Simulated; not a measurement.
Wanted: the native input for a run.

```yaml
Task: single point
Functional: PBE
Potentials_or_basis: built-in PAW
Cutoff: "420 eV (not typed: the program's choice for these potentials)"
k_mesh: 7 × 7 × 9
Occupations: fermi-dirac, width 0.05 eV
Spin: no spin polarisation
```

Crystal: CaF2.

```
Ca F
1.0
     3.82456    0.00000    0.00000
     0.00000    3.74957    0.00000
     0.00000    0.00000    3.02289
Ca F
1 2
Cartesian
  0.0000 0.0000 1.5114
  1.9123 0.0000 0.0000
  0.0000 1.8748 0.0000
```

The cell comes from a database or a generator and needn't be the stable form of this composition.

The cell isn't the ideal one: strained by +2 %.

These files were run (other wordings do the same):

input.yaml

```yaml
crystal:
  lattice:
    - [3.82456446, 0.0, 0.0]
    - [0.0, 3.749573, 0.0]
    - [0.0, 0.0, 3.022894]
  atoms:
    - { symbol: Ca, position: [0.0, 0.0, 0.5] }
    - { symbol: F, position: [0.5, 0.0, 0.0] }
    - { symbol: F, position: [0.0, 0.5, 0.0] }
hamiltonian:
  xc: pbe
  pseudopotentials: { kind: paw }
kpoints:
  mp_grid: { grid: [7, 7, 9] }
scf:
  occupations: { method: fermi_dirac, width: 0.05 }
output:
  forces: true
  stress: true
  eigenvalues: true
```

Potentials or basis: built-in PAW.

Command:

```bash
$ dft run input.yaml --threads 2 --pin off --max-ram 5632MiB --backend cpu --events-out ev --progress --plain --runs-dir out
```

It gave:

| Item | Value |
| --- | --- |
| Pressure | -1.5 GPa |
| Band gap on the k mesh | 5.22 eV, indirect (least direct gap 5.72 eV) |

Caveat: odd divisions of the mesh miss points on the zone boundary, where band edges often lie, so the gap on the mesh can be too wide; the pressure holds a Pulay correction of +0.5 GPa for the finite cutoff.

It took 1.8 s on 2 threads of Arm Neoverse V2, with other jobs on the host, peak memory 0.32 GiB.
